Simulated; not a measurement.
# CdTe: stress in a strained cell

Aim: deform CdTe (equal xy, yz and zx engineering shear strains of -3 %) and compute stress, forces and field gradients with LAPW, PAW and all-electron datasets made for the crystal.

Computed with an electronic-structure code (DFT PBEsol, scalar-relativistic, unless a step's input says otherwise).

### 1 Starting point

The structure is hexagonal, space group P6_3mc (No. 186). The conventional cell has a = 4.633 Å, b = 4.633 Å, c = 7.602 Å, α = 90.00°, β = 90.00°, γ = 120.00°. Cd (site symmetry 3m) is surrounded by 4 Te at 2.84 to 2.85 Å. Around Te (site symmetry 3m) lie 4 Cd at 2.84 to 2.85 Å.

Coordinates:

```
CELL_PARAMETERS angstrom
4.63327 0.00000 0.00000
-2.31663 4.01253 0.00000
0.00000 0.00000 7.60243
ATOMIC_POSITIONS crystal
Cd 0.33333 0.66667 0.00036
Cd 0.66667 0.33333 0.50036
Te 0.33333 0.66667 0.37464
Te 0.66667 0.33333 0.87464
```

Atoms are numbered in the order of the input: Cd1, Cd2, Te3, Te4.

### 2 After the deformation

Space group P6_3mc before, P1 after.

### 3 LAPW, all electrons

File input.yaml:

```yaml
crystal:
  lattice:
    - [4.6332671542, -0.0694990073, -0.0694990073]
    - [-2.376821483, 4.0472765617, -0.0254384022]
    - [-0.1140364827, -0.1140364827, 7.60243218]
  atoms:
    - { symbol: Cd, position: [0.3333333333, 0.6666666667, 0.00036456] }
    - { symbol: Cd, position: [0.6666666667, 0.3333333333, 0.50036456] }
    - { symbol: Te, position: [0.3333333333, 0.6666666667, 0.37463544] }
    - { symbol: Te, position: [0.6666666667, 0.3333333333, 0.87463544] }
kpoints:
  mp_grid: { grid: [8, 8, 4] }
  band_path:
    path:
      - [0.0, 0.0, 0.0]
      - [0.0, 0.0, 0.5]
      - [-0.5, 0.5, 0.0]
      - [0.0, 0.0, 0.0]
      - [0.0, -0.5, 0.0]
      - [-0.5, 0.0, 0.5]
      - [0.0, 0.0, 0.0]
      - [-0.5, 0.0, 0.0]
      - [0.0, -0.5, 0.5]
    npoints: 5
scf:
  occupations: { method: fermi_dirac, width: 0.01 }
hamiltonian:
  xc: pbesol
  pseudopotentials: { kind: all_electron, lapw: { basis_error: 0.0005 } }
output:
  forces: true
  stress: true
  eigenvalues: true
```

The run is started by

```sh
$ dft run input.yaml --threads 1 --pin off --max-ram 6144MiB --backend cpu --events-out ev --progress --plain --runs-dir out
```

Log, shortened:

```text
LAPW: plane waves up to 8.588 Å⁻¹, error target 5.0e-4 eV per atom; small_component_spin mean_spin; Cd in spheres of 1.394 Å, 20 of its electrons in bands, Dirac shells []; Te in spheres of 1.377 Å, 24 of its electrons in bands, Dirac shells []
[...]
Pseudopotentials: kind: all_electron
Pseudopotential: Cd, LAPW, valence charge 20, Koelling and Harmon's equation, gaussian nucleus
Pseudopotential: Te, LAPW, valence charge 24, Koelling and Harmon's equation, gaussian nucleus
Functional definition: PBEsol
[...]
Crystal: 4 atoms, lattice volume = 141.241 Å³
Basis set: ecut = 280.99542511836125 eV, 1507 PW (Γ), exchange–correlation at level 2
Bands: 53, of which v1, the nominal top of the filled ones, is band 44 counted from 1 (43 counted from 0)
Symmetry: 1 space group operations
Space group: P1 (ITA 1), of the structure as read, at distance tolerance 5.2e-5 Å
k-points: 132 of 256 (time reversal used)
[...]
SCF iter   1: F=—  HF=-673943.988007 eV  |F-HF|=—  |Δ(HF+E_count)|=         —  Δρ=1.96e-2  dr2=1.13e0  ethr=1.28e-3  ⟨swp⟩=2.0  Hψ=45006  notcnv=0
[...]
the basis was enlarged: its passes take 170.9 KiB over the memory plan, 1 of 1 planned eigensolver slots
[...]
SCF iter  10: F=-673943.507600 eV  HF=-673943.507601 eV  |F-HF|=5.84e-8  |Δ(HF+E_count)|=   3.05e-8  Δρ=2.16e-6  dr2=1.66e-8  ethr=9.87e-11  ⟨swp⟩=3.0  Hψ=21883  notcnv=0
[...]
NSCF: frozen V_eff on 41 k-points
SCF converged after 10 iterations
Free energy (F): -673943.507600 eV
[...]
E sigma→0 (E₀):  -673943.507600 eV
Fermi energy:    8.467108 eV
[...]
--- Forces (eV/Å), atoms counted from 1 ---
  atom   1  Cd     0.22534170     0.10576561     0.01012693
  atom   2  Cd    -0.02583744     0.09124402    -0.00329012
  atom   3  Te     0.06187535    -0.09125497     0.00716112
  atom   4  Te    -0.26138299    -0.10575654    -0.01400042
[...]
--- Stress (GPa, compression-positive) ---
       -1.146723       0.790706       0.518927
        0.790706      -1.176147       0.516331
        0.518927       0.516331      -1.240059
  P = ⅓ Tr σ = -1.1876 GPa (-11.876 kbar)
--- Band table (eV; the first three rows and the last of 132) ---
[...]
```

Run time: 3.9 min. Hardware: 1 thread of Intel Xeon 6975P-C (Granite Rapids), shared host; peak memory 1.5 GiB.

In short: pressure -1.19 GPa; gap 0.52 eV, direct at Γ; largest force 0.282 eV/Å.

### 4 PAW on the default files

input.yaml, as its differences from that of step 3:

```diff
@@ -12,14 +12,2 @@
   mp_grid: { grid: [8, 8, 4] }
-  band_path:
-    path:
-      - [0.0, 0.0, 0.0]
-      - [0.0, 0.0, 0.5]
-      - [-0.5, 0.5, 0.0]
-      - [0.0, 0.0, 0.0]
-      - [0.0, -0.5, 0.0]
-      - [-0.5, 0.0, 0.5]
-      - [0.0, 0.0, 0.0]
-      - [-0.5, 0.0, 0.0]
-      - [0.0, -0.5, 0.5]
-    npoints: 5
 scf:
@@ -28,3 +16,3 @@
   xc: pbesol
-  pseudopotentials: { kind: all_electron, lapw: { basis_error: 0.0005 } }
+  pseudopotentials: { kind: paw }
 output:
@@ -33 +21,2 @@
   eigenvalues: true
+  efg: { contact_densities: true }
```

The run is started by

```sh
$ dft run input.yaml --threads 1 --pin off --max-ram 6144MiB --backend cpu --events-out ev --progress --plain --runs-dir out
```

Log, shortened:

```text
Cd, Te: output.efg is read without spin–orbit coupling, which moves field gradients at and beside such atoms by some per cent and up to a factor of two; PAW files take it under magnetization.noncollinear and magnetization.spin_orbit
[...]
Pseudopotentials: kind: paw
Pseudopotential: Cd, paw, valence charge 20, recommended cutoff 420 eV (normal)
Pseudopotential: Te, paw, valence charge 16, recommended cutoff 420 eV (normal)
Functional definition: PBEsol
[...]
Crystal: 4 atoms, lattice volume = 141.241 Å³
Basis set: ecut = 420 eV, 2769 PW (Γ), exchange–correlation on 64×64×108 points (8 copies of the dense FFT grid, shifted against one another)
Bands: 44, of which v1, the nominal top of the filled ones, is band 36 counted from 1 (35 counted from 0)
Symmetry: 1 space group operations
Space group: P1 (ITA 1), of the structure as read, at distance tolerance 5.2e-5 Å
[...]
--- Stress (GPa, compression-positive) ---
       -1.155940       0.790870       0.519114
        0.790870      -1.185268       0.516512
        0.519114       0.516512      -1.249428
  P = ⅓ Tr σ = -1.1969 GPa (-11.969 kbar)
--- PAW observables at the nuclei: V_zz in 10²¹ V/m², potentials from the cell's mean, atoms counted from 1 ---
  atom   1  Cd V_zz =    -2.126003   η = 0.7419   by run symmetry: allowed
            electrostatic potential = -7703.652436 V   contact ρ = 1034392.421461 e/Å³
  atom   2  Cd V_zz =    +1.432858   η = 0.4201   by run symmetry: allowed
            electrostatic potential = -7703.655494 V   contact ρ = 1034392.208413 e/Å³
  atom   3  Te V_zz =    -3.141508   η = 0.3047   by run symmetry: allowed
            electrostatic potential = -8645.713861 V   contact ρ = 1466639.335631 e/Å³
  atom   4  Te V_zz =    -1.987189   η = 0.4959   by run symmetry: allowed
            electrostatic potential = -8645.711924 V   contact ρ = 1466639.322473 e/Å³
--- Band table (eV; the first three rows and the last of 132) ---
[...]
```

Run time: 33 s. Hardware: 1 thread of Intel Xeon 6975P-C (Granite Rapids), shared host; peak memory 0.85 GiB.

Result: pressure -1.20 GPa; gap on the k mesh 0.52 eV; largest force 0.282 eV/Å; Vzz Cd1 -2.13 (η = 0.74), Cd2 1.43 (η = 0.42), Te3 -3.14 (η = 0.30), Te4 -1.99 (η = 0.50) (10²¹ V/m²).

### 5 Datasets made for this crystal

input.yaml, as its differences from that of step 4:

```diff
@@ -16,3 +16,3 @@
   xc: pbesol
-  pseudopotentials: { kind: paw }
+  pseudopotentials: { kind: all_electron, datasets: crystal }
 output:
```

The run is started by

```sh
$ dft run input.yaml --threads 1 --pin off --max-ram 6144MiB --backend cpu --events-out ev --progress --plain --runs-dir out
```

Log, shortened:

```text
[...]
Cd, Te: output.efg is read without spin–orbit coupling, which moves field gradients at and beside such atoms by some per cent and up to a factor of two; PAW files take it under magnetization.noncollinear and magnetization.spin_orbit
[...]
Pseudopotentials: kind: all_electron
Pseudopotential: Cd, paw, valence charge 20, recommended cutoff 240 eV (normal), Koelling and Harmon's equation, gaussian nucleus
Pseudopotential: Te, paw, valence charge 16, recommended cutoff 240 eV (normal), Koelling and Harmon's equation, gaussian nucleus
Functional definition: PBEsol
[...]
Crystal: 4 atoms, lattice volume = 141.241 Å³
Basis set: ecut = 240 eV, 1183 PW (Γ), exchange–correlation on 48×48×80 points (8 copies of the dense FFT grid, shifted against one another)
Bands: 22, of which v1, the nominal top of the filled ones, is band 18 counted from 1 (17 counted from 0)
[...]
--- PAW observables at the nuclei: V_zz in 10²¹ V/m², potentials from the cell's mean, atoms counted from 1 ---
  atom   1  Cd V_zz =    -2.171654   η = 0.7387   by run symmetry: allowed
            electrostatic potential = -7701.686188 V   contact ρ = 1034362.674952 e/Å³
  atom   2  Cd V_zz =    +1.455648   η = 0.4243   by run symmetry: allowed
            electrostatic potential = -7701.688818 V   contact ρ = 1034362.458375 e/Å³
  atom   3  Te V_zz =    -3.108662   η = 0.3062   by run symmetry: allowed
            electrostatic potential = -8643.749281 V   contact ρ = 1466465.208895 e/Å³
  atom   4  Te V_zz =    -1.980863   η = 0.4915   by run symmetry: allowed
            electrostatic potential = -8643.746905 V   contact ρ = 1466465.195198 e/Å³
--- Band table (eV; the first three rows and the last of 132) ---
  k-point 0: bands = ["-2.8896", "-2.5148", "-0.0145", "0.0001", "0.0065", "0.0432", "0.0502", "0.2139", "0.2169", "0.2446", "0.2461", "0.5481", "3.8645", "7.3504", "7.4340", "8.0466", "8.0969", "8.2047", "8.7293", "9.6854"]
[...]
```

Wall time 38 s (1 thread of Intel Xeon 6975P-C (Granite Rapids), shared host); peak memory 1.4 GiB.

Read from it: pressure -1.19 GPa; gap on the k mesh 0.52 eV; largest force 0.282 eV/Å; Vzz Cd1 -2.17 (η = 0.74), Cd2 1.46 (η = 0.42), Te3 -3.11 (η = 0.31), Te4 -1.98 (η = 0.49) (10²¹ V/m²).

### 6 Side by side

Stress (GPa, compression positive):

```
          method     xx     yy     zz    yz    xz    xy
            LAPW  -1.15  -1.18  -1.24  0.52  0.52  0.79
             PAW  -1.16  -1.19  -1.25  0.52  0.52  0.79
crystal datasets  -1.15  -1.18  -1.24  0.52  0.52  0.79
```

Forces (eV/Å):

```
atom  LAPW x  LAPW y  LAPW z   PAW x   PAW y   PAW z  crystal datasets x  crystal datasets y  crystal datasets z
 Cd1   0.225   0.106   0.010   0.225   0.106   0.010               0.225               0.106               0.010
 Cd2  -0.026   0.091  -0.003  -0.026   0.091  -0.003              -0.026               0.091              -0.003
 Te3   0.062  -0.091   0.007   0.062  -0.091   0.007               0.062              -0.091               0.007
 Te4  -0.261  -0.106  -0.014  -0.261  -0.106  -0.014              -0.261              -0.106              -0.014
```

| method | pressure (GPa) | gap on the k mesh (eV) | largest force (eV/Å) | Vzz Cd1 (10²¹ V/m²) | Vzz Cd2 (10²¹ V/m²) | Vzz Te3 (10²¹ V/m²) | SCF cycles, all passes |
| --- | --- | --- | --- | --- | --- | --- | --- |
| LAPW | -1.19 | 0.52 | 0.282 | – | – | – | 10 |
| PAW | -1.20 | 0.52 | 0.282 | -2.13 | 1.43 | -3.14 | 7 |
| crystal datasets | -1.19 | 0.52 | 0.282 | -2.17 | 1.46 | -3.11 | 9 |

### 7 Outcome

| quantity | value |
| --- | --- |
| pressure | LAPW -1.19, PAW -1.20, crystal datasets -1.19 GPa |
| largest shear or deviatoric stress (LAPW) | 0.79 GPa |

The largest part of the stress beyond the pressure is 0.79 GPa in size, in the xy component; the atoms are carried along and not relaxed. No run of the undeformed cell stands beside it, so the pressure holds what the given cell had before the change. PAW: stress within 0.01 GPa of LAPW, forces within 1 meV/Å. Crystal datasets: stress within 0.01 GPa of LAPW, forces within 1 meV/Å. Spin-orbit coupling is left out, though the cell holds Te; in elements this heavy it can shift bands and gaps by tenths of an eV.

These are semilocal Kohn-Sham gaps, which aren't the measured quantity. Such gaps usually fall short of the measured ones; spin-orbit coupling, left out here, narrows gaps with Te, so the two errors partly cancel.
